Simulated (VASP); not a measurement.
# VH2 (Fm-3m) in VASP: notebook

The runs below take VH2 through single point, with PBEsol.

All numbers are computed with VASP 6.6.1; they aren't measurements. Logs are shortened: lines on timing, memory, paths and dates and some standing lists are left out, and cuts for length are marked.

## 1. The crystal as given

It takes space group Fm-3m (No. 225, cubic). The conventional cell has a = 4.271 Å, b = 4.271 Å, c = 4.271 Å, α = 90.00°, β = 90.00°, γ = 90.00°. Around V (site symmetry m-3m) lie 8 H at 1.85 Å. Around H (site symmetry -43m) lie 4 V at 1.85 Å.

## 2. Single point, PBEsol, collinear spin, ferromagnetic start

The input, INCAR:

```
PREC     = Accurate       # precision mode
ENCUT    = 600            # plane-wave cutoff, eV
EDIFF    = 1E-6           # SCF threshold, eV
ISMEAR   = 0              # smearing method
SIGMA    = 0.05           # smearing width, eV
LREAL    = F              # projectors in reciprocal space
LASPH    = T              # aspherical terms in the spheres
NELM     = 100            # most SCF steps
ALGO     = Normal         # electronic algorithm
ISIF     = 2              # what is computed and relaxed
LWAVE    = F              # write WAVECAR
LCHARG   = F              # write CHGCAR
ISPIN    = 2              # spin polarisation
MAGMOM   = 2 0 0          # initial moments
LORBIT   = 11             # projections on sites
LMAXMIX  = 4              # l up to which the mixer works
GGA      = PS             # functional
NBANDS   = 18             # bands
ADDGRID  = F
```

The input, KPOINTS:

```
Automatic mesh
0
Gamma
  3 3 3
```

The input, POSCAR:

```
VH2
1.0
    0.0000000000      2.1355000000      2.1355000000
    2.1355000000      0.0000000000      2.1355000000
    2.1355000000      2.1355000000      0.0000000000
V H
1 2
Direct
    0.0000000000      0.0000000000      0.0000000000
    0.7500000000      0.7500000000      0.7500000000
    0.2500000000      0.2500000000      0.2500000000
```

Potentials or basis: VASP PAW PBE potentials, release 64 (V_sv, H).

Run with:

```console
> cat potpaw_PBE.64/V_sv/POTCAR potpaw_PBE.64/H/POTCAR > POTCAR
> mpirun -np 1 vasp_std > vasp.out
```

OUTCAR:

```text
PREC = Accurate
   ENCUT = 600
   EDIFF = 1E-6
   ISMEAR = 0
   LREAL = F
   LASPH = T
   NELM = 100
   ISIF = 2
   ISPIN = 2
   LORBIT = 11
   GGA = PS

 Found      4 irreducible k-points:

 Following reciprocal coordinates:
            Coordinates               Weight
  0.000000  0.000000  0.000000      1.000000
  0.333333  0.000000  0.000000      8.000000
  0.333333  0.333333  0.000000      6.000000
 -0.333333  0.333333  0.000000     12.000000
   k-points           NKPTS =      4   k-points in BZ     NKDIM =      4   number of bands    NBANDS=     18
   number of dos      NEDOS =    301   number of ions     NIONS =      3
   total plane-waves  NPLWV =  13824
   dimension x,y,z NGX =    24 NGY =   24 NGZ =   24
   dimension x,y,z NGXF=    48 NGYF=   48 NGZF=   48
   ions per type =               1   2
   NGX,Y,Z   is equivalent  to a cutoff of  13.21, 13.21, 13.21 a.u.
   NGXF,Y,Z  is equivalent  to a cutoff of  26.42, 26.42, 26.42 a.u.
 SYSTEM =  unknown system
   PREC   = accura    normal or accurate (medium, high low for compatibility)
   ISTART =      0    job   : 0-new  1-cont  2-samecut
   ICHARG =      2    charge: 1-file 2-atom 10-const
   ISPIN  =      2    spin polarized calculation?
   LNONCOLLINEAR =      F non collinear calculations
   LSORBIT =      F    spin-orbit coupling
   LASPH  =      T    aspherical Exc in radial PAW
   ENCUT  =  600.0 eV  44.10 Ry    6.64 a.u.   6.03  6.03  6.03*2*pi/ulx,y,z
   NELM   =    100;   NELMIN=  2; NELMDL= -5     # of ELM steps
   EDIFF  = 0.1E-05   stopping-criterion for ELM
   LREAL  =      F    real-space projection
   EDIFFG = 0.1E-04   stopping-criterion for IOM
   NSW    =      0    number of steps for IOM
   IBRION =     -1    ionic relax: 0-MD 1-quasi-New 2-CG
   NFREE  =      0    steps in history (QN), initial steepest desc. (CG)
   ISIF   =      2    stress and relaxation
   ISYM   =      2    0-nonsym 1-usesym 2-fastsym
   POTIM  = 0.5000    time-step for ionic-motion
   TEBEG  =    0.0;   TEEND  =   0.0 temperature during run
   PSTRESS=    0.0 pullay stress
   NELECT =      15.0000    total number of electrons
   NUPDOWN=      -1.0000    fix difference up-down
   EMIN   =  10.00;   EMAX   =-10.00  energy-range for DOS
   EFERMI =   0.00;   METHOD = LEGACY
   ISMEAR =     0;   SIGMA  =   0.05  broadening in eV -4-tet -1-fermi 0-gaus
   EFERMI_NEDOS =   21; number of points for ismear=-14 and -15
   IALGO  =     38    algorithm
   IMIX   =      4    mixing-type and parameters
     AMIX     =   0.40;   BMIX     =  1.00
     AMIX_MAG =   1.60;   BMIX_MAG =  1.00
  volume/ion in A,a.u.               =       6.49        43.81
  Fermi-wavevector in a.u.,A,eV,Ry     =   1.500591  2.835706 30.637237  2.251773
  Thomas-Fermi vector in A             =   2.612072
   LORBIT       =     11    0 simple, 1 ext, 2 COOP (PROOUT), +10 PAW based schemes
   GGA     = PS    functional components
   LHFCALC =     F    Hartree Fock is set to
   AEXX    =    0.0000 exact exchange contribution
   IVDW    =     0    specifies the selected vdW correction
   LEPSILON=     F    determine dielectric tensor
   LRPA    =     F    only Hartree local field effects (RPA)
 spin polarized calculation
 Gauss-broadening in eV      SIGMA  =   0.05
  energy-cutoff  :      600.00
  volume of cell :       19.48
 maximum number of plane-waves:       650
   NGX = 13   NGY = 13   NGZ = 13

 number of electron      15.0000000 magnetization       2.0000000

 number of electron      15.0000005 magnetization      -0.3335871

 Free energy of the ion-electron system (eV)
  ---------------------------------------------------
  ext. energy  EPLUGINS =         0.00000000
  ---------------------------------------------------
  free energy    TOTEN  =       -16.95501765 eV

  energy without entropy =      -16.95002428  energy(sigma->0) =      -16.95252096

 E-fermi :   8.2069     XC(G=0): -12.2842

 val. band max:        8.1830480160   @ k =  -0.3333   0.3333   0.0000
 cond. band min:       8.4663862759   @ k =   0.0000   0.0000   0.0000
 fundamental gap:      0.2833382598
 Fermi energy:         8.2068948299

 spin component 1

 k-point     1 :       0.0000    0.0000    0.0000
  band No.  band energies     occupation
      1     -56.1781      1.00000
      2     -29.9889      1.00000
      3     -29.9889      1.00000
      4     -29.9889      1.00000
      5      -3.3460      1.00000
      6       7.0741      1.00000
      7       7.0741      1.00000
      8       7.0741      1.00000
      9       8.9647      0.00000
     10       8.9647      0.00000
     11       9.1209      0.00000
     12      23.6939      0.00000
     13      25.0697      0.00000
     14      25.0697      0.00000
     15      25.0697      0.00000
     16      27.2018      0.00000
     17      27.2018      0.00000
     18      27.2018      0.00000

 k-point     2 :       0.3333    0.0000    0.0000
  band No.  band energies     occupation
      1     -56.1419      1.00000
      2     -30.2419      1.00000
      3     -30.0215      1.00000
      4     -30.0215      1.00000
      5      -0.9398      1.00000
      6       3.1528      1.00000
      7       7.3998      1.00000
      8       7.3998      1.00000
      9       9.1847      0.00000
     10       9.1847      0.00000
     11      12.8738      0.00000
     12      16.5039      0.00000
     13      21.6894      0.00000
     14      23.2559      0.00000
     15      23.2559      0.00000
     16      26.2469      0.00000
     17      26.2469      0.00000
     18      34.1327      0.00000

 k-point     3 :       0.3333    0.3333    0.0000
  band No.  band energies     occupation
      1     -56.1300      1.00000
      2     -30.2376      1.00000
      3     -30.0742      1.00000
      4     -30.0742      1.00000
      5       0.0840      1.00000
      6       2.4403      1.00000
      7       6.4032      1.00000
      8       8.6705      0.00000
      9       8.6705      0.00000
     10       9.5924      0.00000
     11      14.7515      0.00000
     12      16.7416      0.00000
     13      17.8220      0.00000
     14      17.8220      0.00000
     15      23.5100      0.00000
     16      31.5572      0.00000
     17      32.8145      0.00000
     18      33.2743      0.00000

 k-point     4 :      -0.3333    0.3333    0.0000
  band No.  band energies     occupation
      1     -56.1179      1.00000
      2     -30.2160      1.00000
      3     -30.2110      1.00000
      4     -30.0643      1.00000
      5       1.3760      1.00000
      6       2.2351      1.00000
      7       5.7696      1.00000
      8       8.6525      0.00000
      9       9.0165      0.00000
     10      10.9626      0.00000
     11      11.5385      0.00000
     12      14.8233      0.00000
     13      17.9261      0.00000
     14      19.1370      0.00000
     15      25.3725      0.00000
     16      29.7890      0.00000
     17      30.4604      0.00000
     18      35.7172      0.00000
 Fermi energy:         8.2068948299

 spin component 2

 k-point     1 :       0.0000    0.0000    0.0000
  band No.  band energies     occupation
      1     -56.4902      1.00000
      2     -30.2982      1.00000
      3     -30.2982      1.00000
      4     -30.2982      1.00000
      5      -3.4036      1.00000
      6       6.9453      1.00000
      7       6.9453      1.00000
      8       6.9453      1.00000
      9       8.4664      0.00000
     10       8.4664      0.00000
     11       9.1507      0.00000
     12      23.6802      0.00000
     13      24.8943      0.00000
     14      24.8943      0.00000
     15      24.8943      0.00000
     16      27.1259      0.00000
     17      27.1259      0.00000
     18      27.1259      0.00000

 k-point     2 :       0.3333    0.0000    0.0000
  band No.  band energies     occupation
      1     -56.4544      1.00000
      2     -30.5474      1.00000
      3     -30.3303      1.00000
      4     -30.3303      1.00000
      5      -0.9926      1.00000
      6       3.1046      1.00000
      7       7.1464      1.00000
      8       7.1464      1.00000
      9       8.8219      0.00000
     10       8.8219      0.00000
     11      12.7672      0.00000
     12      16.4267      0.00000
     13      21.6103      0.00000
     14      23.1448      0.00000
     15      23.1448      0.00000
     16      26.0904      0.00000
     17      26.0904      0.00000
     18      33.9537      0.00000

 k-point     3 :       0.3333    0.3333    0.0000
  band No.  band energies     occupation
      1     -56.4427      1.00000
      2     -30.5427      1.00000
      3     -30.3824      1.00000
      4     -30.3824      1.00000
      5       0.0284      1.00000
      6       2.3912      1.00000
      7       6.0510      1.00000
      8       8.5318      0.00000
      9       8.5318      0.00000
     10       9.0738      0.00000
     11      14.6698      0.00000
     12      16.5043      0.00000
     13      17.6989      0.00000
     14      17.6989      0.00000
     15      23.3653      0.00000
     16      31.4044      0.00000
     17      32.7737      0.00000
     18      33.1961      0.00000

 k-point     4 :      -0.3333    0.3333    0.0000
  band No.  band energies     occupation
      1     -56.4307      1.00000
      2     -30.5217      1.00000
      3     -30.5170      1.00000
      4     -30.3725      1.00000
      5       1.3314      1.00000
      6       2.1959      1.00000
      7       5.4622      1.00000
      8       8.1830      0.75000
      9       8.8737      0.00000
     10      10.7800      0.00000
     11      11.4050      0.00000
     12      14.5673      0.00000
     13      17.8168      0.00000
     14      18.9735      0.00000
     15      25.2707      0.00000
     16      29.7193      0.00000
     17      30.3637      0.00000
     18      35.5821      0.00000

------------------------ aborting loop because EDIFF is reached ----------------------------------------

  FORCE on cell =-STRESS in cart. coord.  units (eV):
  Direction    XX          YY          ZZ          XY          YZ          ZX
  --------------------------------------------------------------------------------------
  -------------------------------------------------------------------------------------
  Total       -1.3359224     -1.3359224     -1.3359224      0.0000000     -0.0000000     -0.0000000
  in kB     -109.8912452   -109.8912452   -109.8912452      0.0000000     -0.0000000     -0.0000000
  external PRESSURE =    -109.8912452 kB  Pullay stress =       0.0000000 kB

 VOLUME and BASIS-vectors are now :
 -----------------------------------------------------------------------------
  energy-cutoff  :      600.00
  volume of cell :       19.48
      direct lattice vectors                 reciprocal lattice vectors
     0.000000000  2.135500000  2.135500000    -0.234137204  0.234137204  0.234137204
     2.135500000  0.000000000  2.135500000     0.234137204 -0.234137204  0.234137204
     2.135500000  2.135500000  0.000000000     0.234137204  0.234137204 -0.234137204

 POSITION                                       TOTAL-FORCE (eV/Angst)
 -----------------------------------------------------------------------------------
      0.00000      0.00000      0.00000         0.000000      0.000000      0.000000
      3.20325      3.20325      3.20325        -0.000000     -0.000000     -0.000000
      1.06775      1.06775      1.06775         0.000000      0.000000     -0.000000
 -----------------------------------------------------------------------------------
    total drift:                               -0.000000      0.000000      0.000000

  FREE ENERGIE OF THE ION-ELECTRON SYSTEM (eV)
  ---------------------------------------------------
  free  energy   TOTEN  =       -16.9550176534 eV

  energy  without entropy=      -16.9500242763  energy(sigma->0) =      -16.95252096

 total charge

# of ion       s       p       d       tot
------------------------------------------
    1        2.208   6.218   3.166  11.592
    2        0.559   0.026   0.000   0.584
    3        0.559   0.026   0.000   0.584
--------------------------------------------------
tot          3.326   6.269   3.166  12.761

 magnetization (x)

# of ion       s       p       d       tot
------------------------------------------
    1       -0.001  -0.003  -0.309  -0.313
    2        0.003  -0.000   0.000   0.003
    3        0.003  -0.000   0.000   0.003
--------------------------------------------------
tot          0.005  -0.003  -0.309  -0.307
```

Run time: 3.8 s. Hardware: 1 thread of AMD EPYC 9R45 (Zen 5), shared host; peak memory 0.12 GiB.

The run converged, but some of its settings lie outside the range that counts as converged, so its numbers aren't taken as properties of the crystal.

What came out:

```
Free energy                                           : -16.9550 eV
Pressure                                              : -11.0 GPa
Band gap on the k mesh                                : none (metal or under the smearing width)
Net moment                                            : -0.33 μB per cell
Site moments                                          : V -0.31; H +0.00 μB
Valence electrons inside the program's atomic spheres : V 11.59; H 0.58
```

Caveat: the k mesh is coarse (spacing up to 0.85 Å⁻¹), so the values aren't converged; the PAW data sets were made with another functional, which shifts forces and pressure a little.

## 3. Single point, PBEsol, collinear spin, ferromagnetic start

INCAR is that of step 2.

KPOINTS is that of step 2.

The input, POSCAR:

```
VH2
1.0
    0.0000000000      2.1355000000      2.1355000000
    2.1355000000      0.0000000000      2.1355000000
    2.1355000000      2.1355000000      0.0000000000
V H
1 2
Direct
    0.0461010000     -0.0262600000     -0.0131470000
    0.7548850000      0.7642400000      0.7593950000
    0.2340980000      0.2684520000      0.2434820000
```

Potentials or basis: VASP PAW PBE potentials, release 64 (V_sv, H).

Run with:

```console
> cat potpaw_PBE.64/V_sv/POTCAR potpaw_PBE.64/H/POTCAR > POTCAR
> mpirun -np 1 vasp_std > vasp.out
```

Wall time 6.9 s (1 thread of AMD EPYC 9R45 (Zen 5), shared host); peak memory 0.12 GiB.

These settings aren't checked as converged: the numbers below hold their error.

What came out:

```yaml
Free_energy: -16.8711 eV
Pressure: -9.3 GPa
Largest_force: 1.119 eV/Å
Band_gap_on_the_k_mesh: none (metal or under the smearing width)
Net_moment: 0.33 μB per cell
Site_moments: V +0.31; H -0.00 μB
Valence_electrons_inside_the_program's_atomic_spheres: V 11.60; H 0.59
```

Caveat: the k mesh is coarse (spacing up to 0.85 Å⁻¹), so the values aren't converged; the PAW data sets were made with another functional, which shifts forces and pressure a little.

## 4. The reference run

An earlier run on the cell as given: functional PBE; potentials or basis VASP PAW PBE potentials, release 64 (V_sv, H); cutoff 520 eV; k mesh 11 × 11 × 11; occupations fermi-dirac, width 0.05 eV; collinear spin, ferromagnetic start; starting moments [2.0, 0.0, 0.0] μB.

- Pressure: -6.8 GPa
- Band gap on the k mesh: none (metal or under the smearing width)
- Net moment: 0.00 μB per cell
- Valence electrons inside the program's atomic spheres: V 11.57; H 0.60
